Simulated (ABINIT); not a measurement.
# CaCl2 (P4_2/mnm) in ABINIT: relaxation of cell and atoms with PBEsol

Aim: the relaxation of cell and atoms of CaCl2 with PBEsol.

Everything below comes from runs of ABINIT 10.8.3 (patched build). Logs are shortened: lines on timing, memory, paths and dates and some standing lists are left out, and cuts for length are marked. The log counts tension as positive stress, the text compression.

### Step 1. The crystal as given

The structure is tetragonal, space group P4_2/mnm (No. 136). The conventional cell has a = 6.405 Å, b = 6.405 Å, c = 4.184 Å, α = 90.00°, β = 90.00°, γ = 90.00°. Around Ca (site symmetry mmm) lie 6 Cl at 2.75 Å. Cl (site symmetry m2m) is surrounded by 3 Ca at 2.75 Å.

The cell comes from a database or a generator and needn't be the stable form of this composition.

### Step 2. Relaxation of cell and atoms, PBEsol

run.abi reads:

```
pp_dirpath "./"
pseudos "Ca.GGA_PBE-JTH.xml, Cl.GGA_PBE-JTH.xml"

acell 3*1.0
rprim
    12.1041464334     0.0000000000     0.0000000000
     0.0000000000    12.1041464334     0.0000000000
     0.0000000000     0.0000000000     7.9072291168
ntypat 2
znucl 20 17
natom 6
typat 1 1 2 2 2 2
xred
     0.0000000000     0.0000000000     0.0000000000
     0.5000000000     0.5000000000     0.5000000000
     0.1967961300     0.8032038700     0.5000000000
     0.3032038700     0.3032038700     0.0000000000
     0.8032038700     0.1967961300     0.5000000000
     0.6967961300     0.6967961300     0.0000000000
chkprim 0
chksymtnons 0
tolsym 1.0e-6

ecut 25.0
pawecutdg 47.0
pawxcdev 0

kptopt 1
ngkpt 3 3 6
nshiftk 1
shiftk 0.0 0.0 0.0

ixc -116133

nband 29
occopt 3
tsmear 0.05 eV

nstep 100
tolvrs 1.0e-9

iomode 3
prtwf 0
prtden 0
prteig 0
prtebands 0
enunit 2

ionmov 22
ntime 60
tolmxf 0.0005
optcell 2
dilatmx 1.08
ecutsm 0.5
```

Potentials or basis: JTH PAW PBE v2.0.

The run is started by

```sh
$ mpirun --bind-to none -np 4 abinit run.abi > log 2>&1
```

run.abo:

```text
.Version 10.8.3 of ABINIT
 Symmetries : space group P4_2/m n m (#136); Bravais tP (primitive tetrag.)
================================================================================
 Values of the parameters that define the memory need of the present run
     intxc =       0    ionmov =      22      iscf =      17    lmnmax =      18
     lnmax =       6     mgfft =      60  mpssoang =       3    mqgrid =    4035
     natom =       6  nloc_mem =       2    nspden =       1   nspinor =       1
    nsppol =       1      nsym =      16    n1xccc =       1    ntypat =       2
    occopt =       3   xclevel =       2
       mpw =        8724          nfft =      144000          nkpt =          12
Pmy_natom=         2
 PAW method is used; the additional fine FFT grid is defined by:
   mgfftf=        90    nfftf =    437400
================================================================================
================================================================================

--------------------------------------------------------------------------------
------------- Echo of variables that govern the present computation ------------
--------------------------------------------------------------------------------
 -outvars: echo values of preprocessed input variables --------
            acell      1.0000000000E+00  1.0000000000E+00  1.0000000000E+00 Bohr
              amu      4.00780000E+01  3.54527000E+01
          chkprim           0
      chksymtnons           0
          dilatmx      1.08000000E+00
             ecut      2.50000000E+01 Hartree
           ecutsm      5.00000000E-01 Hartree
           enunit           2
           ionmov          22
              ixc     -116133
         kptrlatt        3    0    0      0    3    0      0    0    6
          kptrlen      3.63124393E+01
            natom           6
            nband          29
            ngfft          60      60      40
          ngfftdg          90      90      54
             nkpt          12
            nstep         100
             nsym          16
            ntime          60
           ntypat           2
           occopt           3
          optcell           2
        pawecutdg      4.70000000E+01 Hartree
         pawxcdev           0
           prtden           0
        prtebands           0
           prteig           0
            prtwf           0
            rprim      1.2104146433E+01  0.0000000000E+00  0.0000000000E+00
                       0.0000000000E+00  1.2104146433E+01  0.0000000000E+00
                       0.0000000000E+00  0.0000000000E+00  7.9072291168E+00
          spgroup         136
           tolmxf      5.00000000E-04
           tolsym      1.00000000E-06
           tolvrs      1.00000000E-09
           tsmear      1.83746611E-03 Hartree
            typat      1  1  2  2  2  2
           useylm           1
           xangst      0.0000000000E+00  0.0000000000E+00  0.0000000000E+00
                       3.2026192228E+00  3.2026192228E+00  2.0921627236E+00
                       1.2605261378E+00  5.1447123078E+00  2.0921627236E+00
                       1.9420930850E+00  1.9420930850E+00  0.0000000000E+00
                       5.1447123078E+00  1.2605261378E+00  2.0921627236E+00
                       4.4631453607E+00  4.4631453607E+00  0.0000000000E+00
            xcart      0.0000000000E+00  0.0000000000E+00  0.0000000000E+00
                       6.0520732167E+00  6.0520732167E+00  3.9536145584E+00
                       2.3820491750E+00  9.7220972584E+00  3.9536145584E+00
                       3.6700240417E+00  3.6700240417E+00  0.0000000000E+00
                       9.7220972584E+00  2.3820491750E+00  3.9536145584E+00
                       8.4341223917E+00  8.4341223917E+00  0.0000000000E+00
             xred      0.0000000000E+00  0.0000000000E+00  0.0000000000E+00
                       5.0000000000E-01  5.0000000000E-01  5.0000000000E-01
                       1.9679613000E-01  8.0320387000E-01  5.0000000000E-01
                       3.0320387000E-01  3.0320387000E-01  0.0000000000E+00
                       8.0320387000E-01  1.9679613000E-01  5.0000000000E-01
                       6.9679613000E-01  6.9679613000E-01  0.0000000000E+00
            znucl       20.00000   17.00000

================================================================================

 chkinp: Checking input parameters for consistency.

================================================================================
== DATASET  1 ==================================================================

--- !DatasetInfo
iteration_state: {dtset: 1, }
dimensions: {natom: 6, nkpt: 12, mband: 29, nsppol: 1, nspinor: 1, nspden: 1, mpw: 8724, }
cutoff_energies: {ecut:  25.0, pawecutdg:  47.0, }
electrons: {nelect:   4.80000000E+01, charge:   0.00000000E+00, occopt:   3.00000000E+00, tsmear:   1.83746611E-03, }
meta: {optdriver: 0, ionmov: 22, optcell: 2, iscf: 17, paral_kgb: 0, }
...

 Real(R)+Recip(G) space primitive vectors, cartesian coordinates (Bohr,Bohr^-1):
 R(1)= 12.1041464  0.0000000  0.0000000  G(1)=  0.0826163  0.0000000  0.0000000
 R(2)=  0.0000000 12.1041464  0.0000000  G(2)=  0.0000000  0.0826163  0.0000000
 R(3)=  0.0000000  0.0000000  7.9072291  G(3)=  0.0000000  0.0000000  0.1264666
 Unit cell volume ucvol=  1.1584910E+03 bohr^3
 Angles (23,13,12)=  9.00000000E+01  9.00000000E+01  9.00000000E+01 degrees

[... 417 lines left out ...]
  max grad (force/stress) = 3.8941E-04 < tolmxf= 5.0000E-04 ha/bohr (free atoms)

================================================================================

 ----iterations are completed or convergence reached----

 Mean square residual over all n,k,spin=   74.891E-07; max=  11.745E-04
 reduced coordinates (array xred) for    6 atoms
      -0.000000000000     -0.000000000000     -0.000000000000
       0.500000000000      0.500000000000      0.500000000000
       0.197441898182      0.802558101818      0.500000000000
       0.302558101818      0.302558101818     -0.000000000000
       0.802558101818      0.197441898182      0.500000000000
       0.697441898182      0.697441898182      0.000000000000
 rms dE/dt=  3.1096E-03; max dE/dt=  4.6644E-03; dE/dt below (all hartree)
    1       0.000000000000      0.000000000000      0.000000000000
    2       0.000000000000      0.000000000000      0.000000000000
    3       0.004664413200     -0.004664413200      0.000000000000
    4      -0.004664413200     -0.004664413200      0.000000000000
    5      -0.004664413200      0.004664413200      0.000000000000
    6       0.004664413200      0.004664413200      0.000000000000

 cartesian coordinates (angstrom) at end:
    1     -0.00000000000000    -0.00000000000000    -0.00000000000000
    2      3.16926535931314     3.16926535931314     2.06464264244528
    3      1.25149153676868     5.08703918185761     2.06464264244528
    4      1.91777382254446     1.91777382254447    -0.00000000000000
    5      5.08703918185761     1.25149153676868     2.06464264244528
    6      4.42075689608182     4.42075689608182     0.00000000000000

 cartesian forces (hartree/bohr) at end:
    1      0.00000000000000    -0.00000000000000    -0.00000000000000
    2      0.00000000000000    -0.00000000000000    -0.00000000000000
    3     -0.00038941219590     0.00038941219590    -0.00000000000000
    4      0.00038941219590     0.00038941219590    -0.00000000000000
    5      0.00038941219590    -0.00038941219590    -0.00000000000000
    6     -0.00038941219590    -0.00038941219590    -0.00000000000000
 frms,max,avg= 2.5960813E-04 3.8941220E-04   0.000E+00  0.000E+00  0.000E+00 h/b

 cartesian forces (eV/Angstrom) at end:
    1      0.00000000000000    -0.00000000000000    -0.00000000000000
    2      0.00000000000000    -0.00000000000000    -0.00000000000000
    3     -0.02002438022729     0.02002438022729    -0.00000000000000
    4      0.02002438022729     0.02002438022729    -0.00000000000000
    5      0.02002438022729    -0.02002438022729    -0.00000000000000
    6     -0.02002438022729    -0.02002438022729    -0.00000000000000
 frms,max,avg= 1.3349587E-02 2.0024380E-02   0.000E+00  0.000E+00  0.000E+00 e/A
 length scales= 11.978087098857 11.978087098857  7.803218284184 bohr
              =  6.338530718626  6.338530718626  4.129285284891 angstroms
 Fermi (or HOMO) energy (hartree) =   0.11574   Average Vxc (hartree)=  -0.30790
 Eigenvalues (hartree) for nkpt=  12  k points:
 kpt#   1, nband= 29, wtk=  0.01852, kpt=  0.0000  0.0000  0.0000 (reduced coord)
  -1.37814   -1.37809   -0.68630   -0.68630   -0.68413   -0.68413   -0.68347   -0.68321
  -0.46027   -0.44486   -0.43974   -0.43974   -0.08308   -0.04714   -0.04435   -0.02699
  -0.02699   -0.02357   -0.02357   -0.02139    0.00626    0.01490    0.01490    0.02451
   0.21680    0.22437    0.23917    0.25481    0.25483
      occupation numbers for kpt#   1
   2.00000    2.00000    2.00000    2.00000    2.00000    2.00000    2.00000    2.00000
   2.00000    2.00000    2.00000    2.00000    2.00000    2.00000    2.00000    2.00000
   2.00000    2.00000    2.00000    2.00000    2.00000    2.00000    2.00000    2.00000
   0.00000    0.00000    0.00000    0.00000    0.00000
 prteigrs : prtvol=0 or 1, do not print more k-points.

 Fermi (or HOMO) energy (eV) =   3.14938   Average Vxc (eV)=  -8.37834
 Eigenvalues (   eV  ) for nkpt=  12  k points:
 kpt#   1, nband= 29, wtk=  0.01852, kpt=  0.0000  0.0000  0.0000 (reduced coord)
 -37.50119  -37.49966  -18.67507  -18.67507  -18.61600  -18.61600  -18.59807  -18.59119
 -12.52459  -12.10516  -11.96603  -11.96603   -2.26059   -1.28262   -1.20670   -0.73451
  -0.73451   -0.64132   -0.64132   -0.58204    0.17032    0.40555    0.40555    0.66693
   5.89931    6.10546    6.50817    6.93364    6.93422
 prteigrs : prtvol=0 or 1, do not print more k-points.

--- !EnergyTerms
iteration_state     : {dtset: 1, itime: 3, icycle: 1, }
comment             : Components of total free energy in Hartree
kinetic             :  4.66513733946395E+01
hartree             :  3.38107212526709E+01
xc                  : -2.76285484596900E+01
Ewald energy        : -9.14715172780558E+01
psp_core            :  2.19801040878559E+00
local_psp           : -1.15864871476290E+02
PAW spherical_terms :  1.74175078064679E+01
internal            : -1.34887324351472E+02
'-kT*entropy'       :  3.75883816424685E-15
total_energy        : -1.34887324351472E+02
total_energy_eV     : -3.67047108261483E+03
...

--- !EnergyTermsDC
iteration_state     : {dtset: 1, itime: 3, icycle: 1, }
comment             : '"Double-counting" decomposition of free energy'
band_energy         : -1.78517633977875E+01
Ewald energy        : -9.14715172780558E+01
psp_core            :  2.19801040878559E+00
xc_dc               : -3.00332520278544E+01
PAW spherical_terms :  2.27119832504824E+00
internal            : -1.34887323969864E+02
'-kT*entropy'       :  3.75883816424685E-15
total_energy_dc     : -1.34887323969864E+02
total_energy_dc_eV  : -3.67047107223074E+03
...

--- !EnergyTermsWithPAWCore
iteration_state     : {dtset: 1, itime: 3, icycle: 1, }
comment             : 'Components of total free energy, including PAW core contributions'
Total energy        : -3.20287314043779E+03
Total energy DC     : -3.20287314005618E+03
Total energy (eV)   : -8.71546181213308E+04
Total energy DC (eV): -8.71546181109467E+04
...

 rms coord change=  4.3051E-04   atom, delta coord (reduced):
     1       -0.000000000000     -0.000000000000     -0.000000000000
     2        0.000000000000      0.000000000000      0.000000000000
     3        0.000645768182     -0.000645768182      0.000000000000
     4       -0.000645768182     -0.000645768182     -0.000000000000
     5       -0.000645768182      0.000645768182      0.000000000000
     6        0.000645768182      0.000645768182      0.000000000000

 Cartesian components of stress tensor (hartree/bohr^3)
  sigma(1 1)= -3.21373897E-06  sigma(3 2)=  0.00000000E+00
  sigma(2 2)= -3.21373897E-06  sigma(3 1)=  0.00000000E+00
  sigma(3 3)= -2.26567636E-06  sigma(2 1)=  0.00000000E+00

-Cartesian components of stress tensor (GPa)         [Pressure=  8.5254E-02 GPa]
- sigma(1 1)= -9.45514648E-02  sigma(3 2)=  0.00000000E+00
- sigma(2 2)= -9.45514648E-02  sigma(3 1)=  0.00000000E+00
- sigma(3 3)= -6.66584998E-02  sigma(2 1)=  0.00000000E+00

== END DATASET(S) ==============================================================
================================================================================

 -outvars: echo values of variables after computation  --------
            acell      1.1978087099E+01  1.1978087099E+01  7.8032182842E+00 Bohr
           etotal     -1.3488732397E+02
            fcart      9.0350181040E-21 -0.0000000000E+00 -0.0000000000E+00
                       9.0350181040E-21 -0.0000000000E+00 -0.0000000000E+00
                      -3.8941219590E-04  3.8941219590E-04 -0.0000000000E+00
                       3.8941219590E-04  3.8941219590E-04 -0.0000000000E+00
                       3.8941219590E-04 -3.8941219590E-04 -0.0000000000E+00
                      -3.8941219590E-04 -3.8941219590E-04 -0.0000000000E+00
           strten     -3.2137389671E-06 -3.2137389671E-06 -2.2656763582E-06
                       0.0000000000E+00  0.0000000000E+00  0.0000000000E+00
           xangst     -2.5094477301E-18 -8.5087709471E-19 -1.2033138439E-44
                       3.1692653593E+00  3.1692653593E+00  2.0646426424E+00
                       1.2514915368E+00  5.0870391819E+00  2.0646426424E+00
                       1.9177738225E+00  1.9177738225E+00 -1.3917406545E-28
                       5.0870391819E+00  1.2514915368E+00  2.0646426424E+00
                       4.4207568961E+00  4.4207568961E+00  5.7646695558E-28
             xred     -3.9590369464E-19 -1.3423885321E-19 -2.9140971399E-45
                       5.0000000000E-01  5.0000000000E-01  5.0000000000E-01
                       1.9744189818E-01  8.0255810182E-01  5.0000000000E-01
                       3.0255810182E-01  3.0255810182E-01 -3.3704153589E-29
                       8.0255810182E-01  1.9744189818E-01  5.0000000000E-01
                       6.9744189818E-01  6.9744189818E-01  1.3960453585E-28
 Calculation completed.
```

It took 79 s on 4 MPI ranks of Intel Xeon 6975P-C (Granite Rapids), shared host; peak memory 0.88 GiB.

What came out:

```
Free energy                                           : -3670.4711 eV
Relaxed volume                                        : 27.65 Å³/atom
Relaxed cell                                          : a = 6.339 Å, b = 6.339 Å, c = 4.129 Å, α = 90.00°, β = 90.00°, γ = 90.00°
Space group after relaxing (to 0.05 Å)                : P4_2/mnm (No. 136)
Energy gained by relaxing                             : 2.9 meV/atom
Ionic steps                                           : 3
Pressure after relaxing                               : 0.1 GPa
Largest force after relaxing                          : 0.028 eV/Å
Band gap on the k mesh                                : 5.23 eV, direct
Valence electrons inside the program's atomic spheres : Ca 7.40; Cl 4.37
```

Forces on the atoms (eV/Å):
```
Ca   0.000  0.000  0.000
Ca   0.000  0.000  0.000
Cl  -0.020  0.020  0.000
Cl   0.020  0.020  0.000
Cl   0.020 -0.020  0.000
Cl  -0.020 -0.020  0.000
```

The path:
| step | energy change (eV) | largest force (eV/Å) | pressure (GPa) | volume (Å³) |
| --- | --- | --- | --- | --- |
| 1 | 0.0000 | 0.0379 | -1.07 | 171.67 |
| 2 | -0.0036 | 0.0309 | -0.97 | 171.11 |
| 3 | -0.0177 | 0.0283 | 0.09 | 165.90 |

Final structure:
```
Ca Cl
1.0
     6.33853    0.00000    0.00000
     0.00000    6.33853    0.00000
     0.00000    0.00000    4.12929
Ca Cl
2 4
Direct
  0.00000 0.00000 0.00000
  0.50000 0.50000 0.50000
  0.19744 0.80256 0.50000
  0.30256 0.30256 0.00000
  0.80256 0.19744 0.50000
  0.69744 0.69744 0.00000
```

Caveat: the PAW data sets were made with another functional, which shifts forces and pressure a little; an odd mesh through Γ misses points on the zone boundary, where band edges often lie.
